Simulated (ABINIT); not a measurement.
Wanted: the native input for an ABINIT 10.8.3 (patched build) run.

- Task: relaxation of cell and atoms
- Functional: PBE
- Potentials or basis: JTH PAW PBE v2.0
- Cutoff: 599 eV
- k mesh: 8 × 8 × 8
- Occupations: fermi-dirac, width 0.05 eV
- Spin: no spin polarisation
- Target pressure: 20 GPa
- Cell freedom (optcell): 2
- Cutoff smearing ecutsm (Ha): 0.5
- Optimiser (ionmov): 2
- Force stop (Ha/bohr): 0.0002
- Fine-grid cutoff: 1197.3 eV

PbS (Galena):

```
Pb S
1.0
     0.00000    2.96575    2.96575
     2.96575    0.00000    2.96575
     2.96575    2.96575    0.00000
Pb S
1 1
Direct
  0.00000 0.00000 0.00000
  0.50000 0.50000 0.50000
```

One way to write it, as run:

run.abi

```
# Pseudopotentials
pp_dirpath "./"
pseudos "Pb.GGA_PBE-JTH.xml, S.GGA_PBE-JTH.xml"

# Structure
acell 7.9258966301 7.9258966301 7.9258966301
rprim
     0.0000000000     0.7071067812     0.7071067812
     0.7071067812     0.0000000000     0.7071067812
     0.7071067812     0.7071067812     0.0000000000
ntypat 2
znucl 82 16
natom 2
typat 1 2
xred
     0.0000000000     0.0000000000     0.0000000000
     0.5000000000     0.5000000000     0.5000000000
chkprim 0
chksymtnons 0
tolsym 1.0e-6

# Plane-wave basis
ecut 22.0
pawecutdg 44.0
pawxcdev 0

# k points
kptopt 1
ngkpt 8 8 8
nshiftk 1
shiftk 0.0 0.0 0.0

# Exchange and correlation
ixc 11

# Bands and occupations
nband 14
occopt 3
tsmear 0.00183747

# SCF cycle
nstep 100
tolvrs 1.0e-9

# Output
iomode 3
prtwf 0
prtden 0
prteig 0
prtebands 0
enunit 2

# Relaxation
ionmov 2
ntime 60
tolmxf 0.0002
optcell 2
dilatmx 1.08
ecutsm 0.5
strtarget 3*-6.797862e-04 3*0.0
```

Potentials or basis: JTH PAW PBE v2.0.

The run is started by

```console
$ abinit run.abi > log 2>&1
```

It gave:

```
Relaxed volume                                         : 21.49 Å³/atom
Relaxed cell                                           : a = 3.932 Å, b = 3.932 Å, c = 3.932 Å, α = 60.00°, β = 60.00°, γ = 60.00°
Space group after relaxing (to 0.05 Å)                 : Fm-3m (No. 225)
Energy change on relaxing (the enthalpy is what falls) : +281.1 meV/atom
Ionic steps                                            : 5
Pressure after relaxing                                : 20.0 GPa
Band gap on the k mesh                                 : 0.58 eV, direct
Valence electrons inside the program's atomic spheres  : Pb 11.42; S 3.61
```

Caveat: the volume moved by over 15 %; spin-orbit coupling is left out, which as a rule narrows the gap of such compounds by several tenths of an eV.

Run time: 2.5 min on 1 thread of Arm Neoverse V2, on a shared host, peak memory 0.16 GiB.
